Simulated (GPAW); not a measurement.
## Moving the Hubbard U on W d in WSeS

```cif
data_structure
_symmetry_space_group_name_H-M 'P-3m1'
_symmetry_Int_Tables_number 164
_cell_length_a 3.2481
_cell_length_b 3.2481
_cell_length_c 13.4588
_cell_angle_alpha 90.000
_cell_angle_beta 90.000
_cell_angle_gamma 120.000
_cell_volume 122.97
loop_
_atom_site_label
_atom_site_type_symbol
_atom_site_symmetry_multiplicity
_atom_site_Wyckoff_symbol
_atom_site_fract_x
_atom_site_fract_y
_atom_site_fract_z
_atom_site_occupancy
W1 W 2 d 0.66667 0.33333 0.74315 1
Se1 Se 2 d 0.66667 0.33333 0.13072 1
S1 S 2 d 0.33333 0.66667 0.62976 1
```

The cell comes from a database or a generator and needn't be the stable form of this composition.

Kept alike: task band structure; functional PBEsol; k mesh 7 × 7 × 2; occupations fermi-dirac, width 0.05 eV; no spin polarisation. Program: GPAW, PAW data sets generated for this functional, cutoff 600 eV. The mesh is that of the run's cell of 6 atoms. No spin-orbit coupling.

| run | band gap (eV) | pressure (GPa) |
| --- | --- | --- |
| A | 1.094 | -2.42 |
| B | 1.079 | -2.74 |
| C | 1.140 | -1.29 |
| D | 0.767 | 0.11 |
| E | 1.141 | -1.71 |
| F | 1.113 | -2.08 |

Pressure is positive in compression; the values hold the error of the finite cutoff, so their zero can differ a little from the energy's minimum. U acts here on a shell without spin polarisation. Spin-orbit coupling, left out here, moves the band edges of heavy atoms and can close or invert small gaps. How U acts hangs on the program's projectors. Gaps are the smaller of the mesh's and the band path's.

The runs differ in the Hubbard U on W d alone: 0; 1; 2; 3; 4; 6 eV. Which run is which?

Run A is 1 eV; run B is 0 eV; run C is 4 eV; run D is 6 eV; run E is 3 eV; run F is 2 eV. The band gap runs from 0.767 (6) to 1.141 eV (3). The pressure rises from -2.74 to 0.11 GPa between 0 and 6 eV.

Wall time of the runs with 6 atoms in the input: PBEsol+U band structure (5 runs), 4.7 to 5.2 min each; PBEsol band structure, 4.8 min. They ran on one thread of Intel Xeon Platinum 8259CL (Skylake/Cascade Lake). The times give a sense of scale, and aren't a controlled comparison. The hosts were shared, so the times are rough.
